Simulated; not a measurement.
**NaTl: atoms shaken at random, then relaxed with the cell**

The calculation used an electronic-structure code, DFT, PBE, all-electron LAPW, scalar-relativistic.

Command: `dft run input.yaml --threads 1 --pin off --max-ram 3072MiB --backend cpu --events-out ev --progress --plain --runs-dir out` The run took about 150 s on 1 thread of a shared machine.

```yaml
crystal:
  lattice:
    - [0.0, 3.731, 3.731]
    - [3.731, 0.0, 3.731]
    - [3.731, 3.731, 0.0]
  atoms:
    - { symbol: Na, position: [0.75990856, 0.73913778, 0.7607463] }
    - { symbol: Na, position: [0.49402958, 0.49715114, 0.50922962] }
    - { symbol: Tl, position: [0.00540503, -0.00688094, -0.00537486] }
    - { symbol: Tl, position: [0.25190724, 0.26287212, 0.24301786] }
kpoints:
  mp_grid: { grid: [5, 5, 5] }
scf:
  occupations: { method: fermi_dirac, width: 0.05 }
hamiltonian:
  xc: pbe
  pseudopotentials: { kind: all_electron, lapw: { basis_error: 0.001 } }
output:
  forces: true
  stress: true
relax:
  f_tol: 0.01
  max_steps: 80
  cell: {}
```

No spin–orbit coupling, which matters for the heavy atoms here.

The cell comes from COD entry 1522845, which wasn't checked; take it as a given geometry. The listed cell was then made from it by scaling, straining or moving an atom.

Each frame lists the cell vectors (Å), then Cartesian positions (Å) and forces (eV/Å). Free energies count from the first step, -1110392.9503 eV.

The walk took 5 evaluations in all; steps that aren't listed are left out.

Step 1: E = 0.0 meV, P = 2.22 GPa

```
cell 0.0000 3.7310 3.7310 3.7310 0.0000 3.7310 3.7310 3.7310 0.0000
Na    5.5961    5.6736    5.5929    -0.021  -0.118  -0.021
Na    3.7548    3.7432    3.6981    -0.034   0.008   0.099
Tl   -0.0457    0.0001   -0.0055     0.133   0.034   0.080
Tl    1.8875    1.8466    1.9206    -0.077   0.076  -0.158
```

Step 2: E = -64.3 meV, P = 0.82 GPa

```
cell -0.0009 3.7938 3.7917 3.8009 -0.0109 3.8016 3.7926 3.7955 -0.0026
Na    5.6904    5.7358    5.6895     0.001  -0.056   0.003
Na    3.8122    3.8021    3.7818    -0.022   0.008   0.035
Tl   -0.0174    0.0093    0.0089     0.026   0.025  -0.002
Tl    1.9032    1.8921    1.9192    -0.005   0.023  -0.036
```

Step 3: E = -77.8 meV, P = -0.03 GPa

```
cell -0.0005 3.8490 3.8475 3.8561 -0.0096 3.8566 3.8480 3.8500 -0.0015
Na    5.7760    5.7883    5.7791     0.001  -0.003   0.001
Na    3.8540    3.8619    3.8545    -0.002   0.000   0.002
Tl   -0.0037    0.0196    0.0022     0.004  -0.001   0.001
Tl    1.9285    1.9371    1.9318    -0.002   0.003  -0.003
```

**Question.** How does the relaxation end?

**Answer.** It converges, with a = 5.444 Å, b = 5.447 Å, c = 5.444 Å, α = 60.05°, β = 59.99°, γ = 60.04° for the cell as listed; within 0.05 Å it has space group Fd-3m; smaller departures are within what the tolerances leave open. The last solve (on a basis chosen afresh for the final cell, so its energy is not quite comparable) gives E = -77.9 meV, P = 0.00 GPa:
```
cell 0.0000 3.8501 3.8485 3.8518 -0.0037 3.8522 3.8486 3.8505 -0.0005
Na    5.7749    5.7911    5.7784     0.000   0.000   0.000
Na    3.8503    3.8665    3.8536     0.000   0.000   0.000
Tl   -0.0006    0.0185    0.0031     0.000   0.000   0.000
Tl    1.9254    1.9420    1.9288     0.000   0.000   0.000
```
